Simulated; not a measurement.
**Does YNi2P2 in I4/mmm form from Ni2P and YP?**

Plane-wave DFT with scalar-relativistic PAW potentials, cutoff 420 eV, Γ-centred meshes chosen by cell and gap, Gaussian smearing with energies taken to zero width. Every cell was relaxed (cell and atoms) in a run of its own, within the symmetry of its start. Functional: PBE.

The ternary relaxed to I4/mmm, 5 atoms in the computed cell, a = 3.879 Å, c = 9.414 Å; sites (symmetry × multiplicity) Y 4/mmm × 2, Ni -4m2 × 4, P 4mm × 4.

Total energies hold large constants for each element; a whole number of eV per atom of each element is taken off below, which cancels in a balanced reaction.

```tsv
compound	lowest structure computed	structures tried	V (Å³/atom)	gap on mesh (eV)	E (eV per formula unit, common shift removed)
YNi2P2	I4/mmm	1	14.16	0.00	-3.6369
Ni2P	P-62m	2	11.20	0.00	-0.5815
YP	Fm-3m	2	22.79	0.00	-2.6854
```

Task: Balance the reaction and work out its energy at 0 K.

Result: The balance is Ni2P + YP → YNi2P2. ΔE = -0.370 eV per formula unit, -74 meV/atom, and the volume changes by -10.6 %. The ternary lies below these binaries, so it can form from them; whether it is stable also hangs on other ternaries and on other oxidation states, which this balance leaves out. Against the elements it is bound by 1.04 eV/atom, 14 times the size of this reaction energy: most of the binding is already in the binaries, and stability is decided by the small rest. A lower form of a binary that wasn't tried would raise the value, and a lower form of the ternary would lower it.

Spin polarisation was left out, and a magnetic state may lie lower.

Cost: 6 timed runs behind this took 5.6 s to 3.3 min of wall time each (median 15 s), on 1 to 4 threads of various Arm Neoverse and Intel Xeon processors (where recorded). Launch command of the longest: `dft run input.yaml --threads 1 --pin off --max-ram 2560MiB --backend cpu --events-out ev --progress --plain --runs-dir out`. Some hosts were shared with other jobs. The program was a development build.
